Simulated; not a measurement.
**Strain response of MgF2**

These are results of DFT PBE, scalar-relativistic, plane waves, PAW, not measurements. Settings: 420 eV cutoff, 6×6×8 k-mesh, Gaussian smearing of 0.02 eV, no spin polarisation.

The relaxed crystal:

```xyz
6
Lattice="4.6976 0.0000 0.0000 0.0000 4.6976 0.0000 0.0000 0.0000 3.0930" Properties=species:S:1:pos:R:3 pbc="T T T"
Mg    2.3488    2.3488    1.5465
Mg    0.0000    0.0000    0.0000
F     3.2715    3.2715    0.0000
F     3.7748    0.9228    1.5465
F     1.4260    1.4260    0.0000
F     0.9228    3.7748    1.5465
```

Deformation: shear that moves c along a by the strain times its height over the a-b plane, the cell held and the atoms relaxed, all within the symmetry that the strain leaves. Energies are extrapolated to zero smearing. Gaps are Kohn–Sham gaps over the whole zone.

```
strain (%)  ΔE (meV/atom) a (Å) b (Å) c (Å) gap (eV)
      +0.0            0.0  4.698  4.698  3.093      6.84
      +1.5            0.4  4.698  4.698  3.093      6.83
      +3.0            1.6  4.698  4.698  3.094      6.82
      +4.5            3.6  4.698  4.698  3.096      6.81
      +6.0            6.4  4.698  4.698  3.099      6.79
      +9.0           14.5  4.698  4.698  3.105      6.74
```

(1) What stiffness (1/V) d²E/dε² at zero strain does a cubic fit over all points give?

## Answers

(1) A cubic fit gives (1/V) d²E/dε² = 50 GPa at zero strain (the shear constant for this plane and direction).

Cost: 12 of the runs behind this (inputs of 6 atoms) took 2.5 to 48 s of wall time each (median 32 s), on one thread of AMD EPYC 7R43 (Zen 3) or Intel Xeon 6975P-C (Granite Rapids). Among them: PBE single point, 2.5 s; PBE relaxation (5 runs), 35 to 48 s each. This isn't a like-for-like benchmark. The hosts were shared, so the times are rough. The program was a development build.
